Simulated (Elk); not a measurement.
# LiF (Griceite) under changes of volume

One of the cells (8.169 Å³/atom); the others are scaled copies at fixed shape and fractional positions:

```
F Li
1.0
     0.00000    2.01400    2.01400
     2.01400    0.00000    2.01400
     2.01400    2.01400    0.00000
F Li
1 1
Direct
  0.50000 0.50000 0.50000
  0.00000 0.00000 0.00000
```

- Program: Elk 11.2.3 (patched build)
- Functional: PBEsol
- Potentials or basis: APW+lo converged
- rgkmax: 10
- k mesh: 11 × 11 × 11
- Occupations: fermi-dirac, width 0.05 eV
- Spin: no spin polarisation

| volume (Å³/atom) | energy over the lowest point (meV/atom) | gap on the mesh (eV) |
| --- | --- | --- |
| 7.679 | 3.78 | 9.46 |
| 7.842 | 1.04 | 9.26 |
| 8.006 | 0.00 | 9.08 |
| 8.169 | ? | ? |
| 8.333 | 2.37 | 8.73 |
| 8.496 | 5.47 | 8.56 |
| 8.659 | 9.70 | 8.41 |

Task: What does the run at 8.169 Å³/atom give?

Result: Energy over the lowest point 0.49 meV/atom; gap on the mesh 8.90 eV.

Worked out: A Birch-Murnaghan fit of order 3 (a polynomial in V^(-2/3)) to the other rows has its minimum at 8.03 Å³/atom with B0 = V·E''(V) = 72 GPa and B' = 4.1. It gives 0.49 meV/atom at 8.169 Å³/atom, against the run's 0.49. A straight line through the other rows of the gap, of slope -8.74 eV per unit of ln V (its deformation potential), gives 8.91 eV, against the run's 8.90.

Energies are extrapolated to zero smearing.

Caveats: an odd mesh through Γ misses points on the zone boundary, where band edges often lie.

Run times: 7 timed runs behind this (PBEsol equation of state; inputs of 2 atoms) needed 34 to 39 s of wall time each (median 37 s), on 2 threads of Arm Neoverse V2. Launch command: `OMP_NUM_THREADS=2 elk`. The hosts were shared, so the times are rough.
